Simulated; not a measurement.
SrMg₂Sb₂ (P-3m1) under several functionals

Plane-wave DFT with scalar-relativistic PAW potentials. The same structure was relaxed (cell and atoms, symmetry kept) in separate runs at each level. No spin polarisation.

Task: How do the levels LDA, PBE, r2SCAN compare?

Result:
| level | cutoff (eV) | k mesh | V (Å³/atom) | a (Å) | c (Å) | gap (eV) | B0 (GPa) |
| --- | --- | --- | --- | --- | --- | --- | --- |
| LDA | 420 | 9×9×4 | 28.563 | 4.643 | 7.650 | 0.87 | – |
| r2SCAN | 500 | 9×9×4 | 30.381 | 4.723 | 7.865 | 1.36 | 41 |
| PBE | 420 | 9×9×4 | 30.748 | 4.747 | 7.879 | 1.00 | 38 |

The usual order of volumes, LDA < PBE, holds here (28.563, 30.748 Å³/atom). As a rule LDA overbinds; PBE's gradient term for exchange weakens bonds. r2SCAN lies 1.2 % under PBE in volume. B0 goes from 41.3 to 37.7 GPa as the volume grows by 1.2 %; on one curve with B' = 4.1 the volume alone, B ∝ V^(−B'), would give 39.3 GPa, and the rest of the difference is the functional's own stiffness. Each gap belongs to its own cell, so it mixes the functional's effect with that of the volume; gaps are the least found on the k mesh or on a band path.

Spin-orbit coupling is left out, which matters for the bands of heavy elements. An odd mesh misses points on the zone edge, so a gap read on it can be too wide.

Cost: 14 of the runs behind this (inputs of 5 atoms) took 12 to 97 s of wall time each (median 37 s), on 1 to 2 threads of Intel Xeon Platinum 8175M (Skylake/Cascade Lake) or Intel Xeon Platinum 8488C (Sapphire Rapids), where recorded. Some hosts were shared, so the times are rough. The program was a development build.
